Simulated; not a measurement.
Crystal: Ag2O.

```
CELL_PARAMETERS angstrom
4.71800 0.00000 0.00000
0.00000 4.71800 0.00000
0.00000 0.00000 4.71800
ATOMIC_POSITIONS crystal
Ag 0.75000 0.25000 0.75000
Ag 0.75000 0.75000 0.25000
Ag 0.25000 0.75000 0.75000
Ag 0.25000 0.25000 0.25000
O 0.50000 0.50000 0.50000
O 0.00000 0.00000 0.00000
```

```yaml
Program: an electronic-structure code
Task: single point
Functional: PBE
Potentials_or_basis: built-in PAW
Cutoff: "420 eV (not typed: the program's choice for these potentials)"
k_mesh: 6 × 6 × 6
Occupations: fermi-dirac, width 0.05 eV
Spin: no spin polarisation
```

On this cell: pressure 4.9 GPa; largest force zero by symmetry; band gap on the k mesh none (metal or under the smearing width).

The same run follows on a disturbed copy (atoms moved at random, drawn with an rms of 0.05 Å):

```
Ag O
1.0
     4.71800    0.00000    0.00000
     0.00000    4.71800    0.00000
     0.00000    0.00000    4.71800
Ag O
4 2
Direct
  0.73895 0.24648 0.75467
  0.74950 0.76298 0.24712
  0.25582 0.75766 0.74392
  0.24295 0.25785 0.24449
  0.49906 0.49836 0.49332
  0.00930 0.99058 0.01083
```

Problem. What changes?

Solution. The energy (extrapolated to zero smearing) moves by +14.7 meV/atom; pressure 5.2 GPa; largest force 1.297 eV/Å; band gap on the k mesh none (metal or under the smearing width).

Forces in eV/Å, atoms in the order of the input:
```
Ag   0.409 -0.337  0.306
Ag  -0.684 -0.798  0.706
Ag   0.090 -0.170 -0.073
Ag   0.251  0.168  0.227
O    0.133  0.408 -0.112
O   -0.199  0.729 -1.054
```

Stress tensor (GPa, compression positive):
```
 5.22  1.79 -0.81
 1.79  5.11  0.77
-0.81  0.77  5.12
```

Timing: of two timed runs behind this (PBE single point; inputs of 6 atoms), the shorter needed 2.6 s of wall time and the longer 34 s, on 2 threads of Arm Neoverse V1. Launch command: `dft run input.yaml --threads 2 --pin off --max-ram 5120MiB --backend cpu --events-out ev --progress --plain --runs-dir out`. The hosts were shared with other jobs. The program was a development build.
